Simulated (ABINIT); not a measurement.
# SbAs (R3m) in ABINIT: single point with PBEsol

Aim: the single point of SbAs with PBEsol.

Program: ABINIT 10.8.3 (patched build). These are calculated values, not measurements. Logs are shortened: lines on timing, memory, paths and dates and some standing lists are left out, and cuts for length are marked. The log counts tension as positive stress, the text compression.

### Step 1. Starting point

It takes space group R3m (No. 160, trigonal). Conventional cell: a = 4.065 Å, b = 4.065 Å, c = 11.150 Å, α = 90.00°, β = 90.00°, γ = 120.00°. Around Sb (site symmetry 3m) lie 3 As at 2.73 Å. Around As (site symmetry 3m) lie 3 Sb at 2.73 Å.

The cell is a database's computed one.

### Step 2. Single point, PBEsol

The input, run.abi:

```
# Pseudopotentials
pp_dirpath "./"
pseudos "Sb.upf, As.upf"

# Structure
acell 3*1.0
rprim
     3.8412729801     2.2177599891     7.0233453433
    -3.8412729801     2.2177599891     7.0233453433
     0.0000000000    -4.4355199781     7.0233453433
ntypat 2
znucl 51 33
natom 2
typat 1 2
xred
     0.7709015900     0.7709015900     0.7709015900
     0.2291004100     0.2291004100     0.2291004100

# Plane-wave basis
ecut 1306.146540 eV

# k points
kptopt 1
ngkpt 6 6 6
nshiftk 1
shiftk 0.0 0.0 0.0

# Exchange and correlation
ixc -116133

# Bands and occupations
nband 28
occopt 3
tsmear 0.05 eV

# SCF cycle
nstep 100
tolvrs 1.0e-10

# Output
iomode 3
prtwf 0
prtden 0
prteig 0
prtebands 0
enunit 2
```

Potentials or basis: PseudoDojo NC SR PBEsol v0.4 stringent.

Launch:

```console
> abinit run.abi > log 2>&1
```

run.abo:

```text
.Version 10.8.3 of ABINIT
 Symmetries : space group R3 m (#160); Bravais hR (rhombohedral)
================================================================================
 Values of the parameters that define the memory need of the present run
     intxc =       0    ionmov =       0      iscf =       7    lmnmax =       6
     lnmax =       6     mgfft =      54  mpssoang =       3    mqgrid =    3001
     natom =       2  nloc_mem =       1    nspden =       1   nspinor =       1
    nsppol =       1      nsym =       6    n1xccc =    2501    ntypat =       2
    occopt =       3   xclevel =       2
       mpw =        5728          nfft =      157464          nkpt =          32
================================================================================
================================================================================

--------------------------------------------------------------------------------
------------- Echo of variables that govern the present computation ------------
--------------------------------------------------------------------------------
 -outvars: echo values of preprocessed input variables --------
            acell      1.0000000000E+00  1.0000000000E+00  1.0000000000E+00 Bohr
              amu      1.21753000E+02  7.49215900E+01
             ecut      4.80000000E+01 Hartree
           enunit           2
              ixc     -116133
         kptrlatt        6    0    0      0    6    0      0    0    6
          kptrlen      4.60952758E+01
            natom           2
            nband          28
            ngfft          54      54      54
             nkpt          32
            nstep         100
             nsym           6
           ntypat           2
           occopt           3
           prtden           0
        prtebands           0
           prteig           0
            prtwf           0
            rprim      3.8412729801E+00  2.2177599891E+00  7.0233453433E+00
                      -3.8412729801E+00  2.2177599891E+00  7.0233453433E+00
                       0.0000000000E+00 -4.4355199781E+00  7.0233453433E+00
          spgroup         160
           tolvrs      1.00000000E-10
           tsmear      1.83746611E-03 Hartree
            typat      1  2
           xangst     -4.5295654999E-17  4.0794705480E-11  8.5953853599E+00
                       7.2014629199E-17  1.2123468678E-11  2.5544198321E+00
            xcart     -8.5596382641E-17  7.7090820744E-11  1.6242924277E+01
                       1.3608792624E-16  2.2910035497E-11  4.8271538932E+00
             xred      7.7090159000E-01  7.7090159000E-01  7.7090159000E-01
                       2.2910041000E-01  2.2910041000E-01  2.2910041000E-01
            znucl       51.00000   33.00000

================================================================================

 chkinp: Checking input parameters for consistency.

================================================================================
== DATASET  1 ==================================================================

--- !DatasetInfo
iteration_state: {dtset: 1, }
dimensions: {natom: 2, nkpt: 32, mband: 28, nsppol: 1, nspinor: 1, nspden: 1, mpw: 5728, }
cutoff_energies: {ecut:  48.0, pawecutdg:  -1.0, }
electrons: {nelect:   4.60000000E+01, charge:   0.00000000E+00, occopt:   3.00000000E+00, tsmear:   1.83746611E-03, }
meta: {optdriver: 0, ionmov: 0, optcell: 0, iscf: 7, paral_kgb: 0, }
...

 Real(R)+Recip(G) space primitive vectors, cartesian coordinates (Bohr,Bohr^-1):
 R(1)=  3.8412730  2.2177600  7.0233453  G(1)=  0.1301652  0.0751509  0.0474608
 R(2)= -3.8412730  2.2177600  7.0233453  G(2)= -0.1301652  0.0751509  0.0474608
 R(3)=  0.0000000 -4.4355200  7.0233453  G(3)=  0.0000000 -0.1503018  0.0474608
 Unit cell volume ucvol=  3.5899218E+02 bohr^3
 Angles (23,13,12)=  5.50881542E+01  5.50881542E+01  5.50881542E+01 degrees

 getcut: wavevector=  0.0000  0.0000  0.0000  ngfft=  54  54  54
         ecut(hartree)=     48.000   => boxcut(ratio)=   2.08503

--- Pseudopotential description ------------------------------------------------
- pspini: atom type   1  psp file is ./Sb.upf
12 -116133 2 -1 1434                          pspcod,pspxc,lmax,lloc,mmax
     nproj     2     2     2

- pspini: atom type   2  psp file is ./As.upf
12 -116133 2 -1 1342                          pspcod,pspxc,lmax,lloc,mmax
     nproj     2     2     2

   2.42320601E+03                                ecore*ucvol(ha*bohr**3)
--------------------------------------------------------------------------------

================================================================================

--- !BeginCycle
iteration_state: {dtset: 1, }
solver: {iscf: 7, nstep: 100, nline: 4, wfoptalg: 0, }
tolerances: {tolvrs: 1.00E-10, }
...

     iter   Etot(hartree)      deltaE(h)  residm     vres2
 ETOT  1  -555.79701800143    -5.558E+02 1.470E+00 1.389E+02
 ETOT  2  -557.80470964767    -2.008E+00 1.919E-02 5.601E+02
 ETOT  3  -557.84230372513    -3.759E-02 7.102E-03 1.016E+02
 ETOT  4  -557.84841514031    -6.111E-03 3.960E-03 2.558E+01
 ETOT  5  -557.85043665380    -2.022E-03 1.444E-03 5.879E-02
 ETOT  6  -557.85044151907    -4.865E-06 9.090E-04 2.801E-03
 ETOT  7  -557.85044159967    -8.060E-08 1.318E-04 3.716E-03
 ETOT  8  -557.85044188067    -2.810E-07 7.180E-05 1.664E-05
 ETOT  9  -557.85044188168    -1.008E-09 1.301E-05 3.980E-06
 ETOT 10  -557.85044188199    -3.103E-10 5.083E-06 6.673E-09
 ETOT 11  -557.85044188198     6.821E-12 2.422E-06 5.657E-10
 ETOT 12  -557.85044188197     1.501E-11 1.590E-06 2.494E-11

 At SCF step   12       vres2   =  2.49E-11 < tolvrs=  1.00E-10 =>converged.

 Cartesian components of stress tensor (hartree/bohr^3)
  sigma(1 1)=  8.22009003E-05  sigma(3 2)= -8.96317383E-14
  sigma(2 2)=  8.22009007E-05  sigma(3 1)=  0.00000000E+00
  sigma(3 3)=  1.13194595E-04  sigma(2 1)=  0.00000000E+00

--- !ResultsGS
iteration_state: {dtset: 1, }
comment   : Summary of ground state results
lattice_vectors:
- [  3.8412730,   2.2177600,   7.0233453, ]
- [ -3.8412730,   2.2177600,   7.0233453, ]
- [  0.0000000,  -4.4355200,   7.0233453, ]
lattice_lengths: [   8.30670,    8.30670,    8.30670, ]
lattice_angles: [ 55.088,  55.088,  55.088, ] # degrees, (23, 13, 12)
lattice_volume:   3.5899218E+02
convergence: {deltae:  1.501E-11, res2:  2.494E-11, residm:  1.590E-06, diffor: null, }
etotal    :  -5.57850442E+02
entropy   :   0.00000000E+00
fermie    :   2.71547515E-01
cartesian_stress_tensor: # hartree/bohr^3
- [  8.22009003E-05,   0.00000000E+00,   0.00000000E+00, ]
- [  0.00000000E+00,   8.22009007E-05,  -8.96317383E-14, ]
- [  0.00000000E+00,  -8.96317383E-14,   1.13194595E-04, ]
pressure_GPa:  -2.7224E+00
xred      :
- [  7.7090E-01,   7.7090E-01,   7.7090E-01, Sb]
- [  2.2910E-01,   2.2910E-01,   2.2910E-01, As]
cartesian_forces: # hartree/bohr
- [ -2.02271784E-19,   6.96111334E-20,  -9.93146072E-04, ]
- [  2.02271784E-19,  -6.96111334E-20,   9.93146072E-04, ]
force_length_stats: {min:   9.93146072E-04, max:   9.93146072E-04, mean:   9.93146072E-04, }
...

 Integrated electronic density in atomic spheres:
 ------------------------------------------------
 Atom  Sphere_radius  Integrated_density
    1        2.00000         19.17906911
    2        2.00000         20.27912902
================================================================================

 ----iterations are completed or convergence reached----

 Mean square residual over all n,k,spin=   51.715E-10; max=  15.898E-07
 reduced coordinates (array xred) for    2 atoms
       0.770901590000      0.770901590000      0.770901590000
       0.229100410000      0.229100410000      0.229100410000
 rms dE/dt=  6.9766E-03; max dE/dt=  7.1133E-03; dE/dt below (all hartree)
    1       0.007113331865      0.007113331865      0.007113331865
    2      -0.006837083822     -0.006837083822     -0.006837083822

 cartesian coordinates (angstrom) at end:
    1     -0.00000000000000     0.00000000004079     8.59538535987825
    2      0.00000000000000     0.00000000001212     2.55441983205159

 cartesian forces (hartree/bohr) at end:
    1     -0.00000000000000     0.00000000000000    -0.00099314607247
    2      0.00000000000000    -0.00000000000000     0.00099314607247
 frms,max,avg= 5.7339315E-04 9.9314607E-04   0.000E+00  0.000E+00 -1.967E-05 h/b

 cartesian forces (eV/Angstrom) at end:
    1     -0.00000000000000     0.00000000000000    -0.05106962438710
    2      0.00000000000000    -0.00000000000000     0.05106962438710
 frms,max,avg= 2.9485061E-02 5.1069624E-02   0.000E+00  0.000E+00 -1.011E-03 e/A
 length scales=  1.000000000000  1.000000000000  1.000000000000 bohr
              =  0.529177210544  0.529177210544  0.529177210544 angstroms
 Fermi (or HOMO) energy (hartree) =   0.27155   Average Vxc (hartree)=  -0.38557
 Eigenvalues (hartree) for nkpt=  32  k points:
 kpt#   1, nband= 28, wtk=  0.00463, kpt=  0.0000  0.0000  0.0000 (reduced coord)
  -6.53226   -5.03461   -4.45835   -4.45835   -4.45784   -3.30824   -3.30824   -3.30731
  -1.04801   -1.04801   -1.04750   -1.04750   -1.04725   -0.80411   -0.80411   -0.80307
  -0.80307   -0.80282   -0.22539    0.07009    0.19142    0.20835    0.20835    0.34306
   0.37881    0.37881    0.49703    0.49704
      occupation numbers for kpt#   1
   2.00000    2.00000    2.00000    2.00000    2.00000    2.00000    2.00000    2.00000
   2.00000    2.00000    2.00000    2.00000    2.00000    2.00000    2.00000    2.00000
   2.00000    2.00000    2.00000    2.00000    2.00000    2.00000    2.00000    0.00000
   0.00000    0.00000    0.00000    0.00000
 prteigrs : prtvol=0 or 1, do not print more k-points.

 Fermi (or HOMO) energy (eV) =   7.38918   Average Vxc (eV)= -10.49179
 Eigenvalues (   eV  ) for nkpt=  32  k points:
 kpt#   1, nband= 28, wtk=  0.00463, kpt=  0.0000  0.0000  0.0000 (reduced coord)
-177.75177 -136.99870 -121.31788 -121.31788 -121.30413  -90.02185  -90.02185  -89.99636
 -28.51772  -28.51772  -28.50386  -28.50386  -28.49725  -21.88084  -21.88084  -21.85269
 -21.85269  -21.84595   -6.13329    1.90729    5.20876    5.66937    5.66937    9.33518
  10.30808   10.30808   13.52499   13.52518
 prteigrs : prtvol=0 or 1, do not print more k-points.

--- !EnergyTerms
iteration_state     : {dtset: 1, }
comment             : Components of total free energy in Hartree
kinetic             :  2.21583364288419E+02
hartree             :  2.10933432302824E+02
xc                  : -6.17849314026603E+01
Ewald energy        : -2.63326125063725E+02
psp_core            :  6.75002449028194E+00
local_psp           : -5.86243803656964E+02
non_local_psp       : -8.57623189325597E+01
internal            : -5.57850357974384E+02
'-kT*entropy'       : -8.39075847263219E-05
total_energy        : -5.57850441881969E+02
total_energy_eV     : -1.51798838415414E+04
band_energy         : -8.76500050586350E+01
...

 Cartesian components of stress tensor (hartree/bohr^3)
  sigma(1 1)=  8.22009003E-05  sigma(3 2)= -8.96317383E-14
  sigma(2 2)=  8.22009007E-05  sigma(3 1)=  0.00000000E+00
  sigma(3 3)=  1.13194595E-04  sigma(2 1)=  0.00000000E+00

-Cartesian components of stress tensor (GPa)         [Pressure= -2.7224E+00 GPa]
- sigma(1 1)=  2.41843398E+00  sigma(3 2)= -2.63705678E-09
- sigma(2 2)=  2.41843400E+00  sigma(3 1)=  0.00000000E+00
- sigma(3 3)=  3.33029998E+00  sigma(2 1)=  0.00000000E+00

== END DATASET(S) ==============================================================
================================================================================

 -outvars: echo values of variables after computation  --------
            acell      1.0000000000E+00  1.0000000000E+00  1.0000000000E+00 Bohr
           etotal     -5.5785044188E+02
            fcart     -2.0227178370E-19  6.9611133434E-20 -9.9314607247E-04
                       2.0227178370E-19 -6.9611133434E-20  9.9314607247E-04
            rprim      3.8412729801E+00  2.2177599891E+00  7.0233453433E+00
                      -3.8412729801E+00  2.2177599891E+00  7.0233453433E+00
                       0.0000000000E+00 -4.4355199781E+00  7.0233453433E+00
           strten      8.2200900287E-05  8.2200900711E-05  1.1319459544E-04
                      -8.9631738274E-14  0.0000000000E+00  0.0000000000E+00
           xangst     -4.5295654999E-17  4.0794705480E-11  8.5953853599E+00
                       7.2014629199E-17  1.2123468678E-11  2.5544198321E+00
             xred      7.7090159000E-01  7.7090159000E-01  7.7090159000E-01
                       2.2910041000E-01  2.2910041000E-01  2.2910041000E-01
 Calculation completed.
```

Run time: 4.1 min. Hardware: 1 thread of Arm Neoverse V1, shared host; peak memory 0.17 GiB.

Results:

| Item | Value |
| --- | --- |
| Free energy | -15179.8838 eV |
| Pressure | -2.7 GPa |
| Largest force | 0.051 eV/Å |
| Band gap on the k mesh | none (metal or under the smearing width) |
| Valence electrons inside the program's atomic spheres | Sb 19.18; As 20.28 |

Forces in eV/Å, atoms in the order of the input:
```
Sb   0.000  0.000 -0.051
As   0.000  0.000  0.051
```

Levels at points of the mesh, in eV from the Fermi level:
```tsv
k point	band 19	band 20	band 21	band 22	band 23	band 24	band 25	band 26	band 27	band 28
(0.00, 0.00, 0.00)	-13.52	-5.48	-2.18	-1.72	-1.72	1.95	2.92	2.92	6.14	6.14
(0.50, 0.00, 0.00)	-11.35	-9.79	-2.26	-2.23	-0.42	-0.13	0.50	1.16	7.86	8.60
(0.50, 0.50, 0.00)	-11.24	-8.51	-5.39	-3.74	-3.59	1.64	5.07	5.97	6.70	9.86
(0.50, 0.50, 0.50)	-12.30	-9.14	-1.40	-1.40	-0.57	0.76	0.76	1.56	7.21	9.66
```

The run has no spin-orbit coupling, so splittings on Sb are missing.
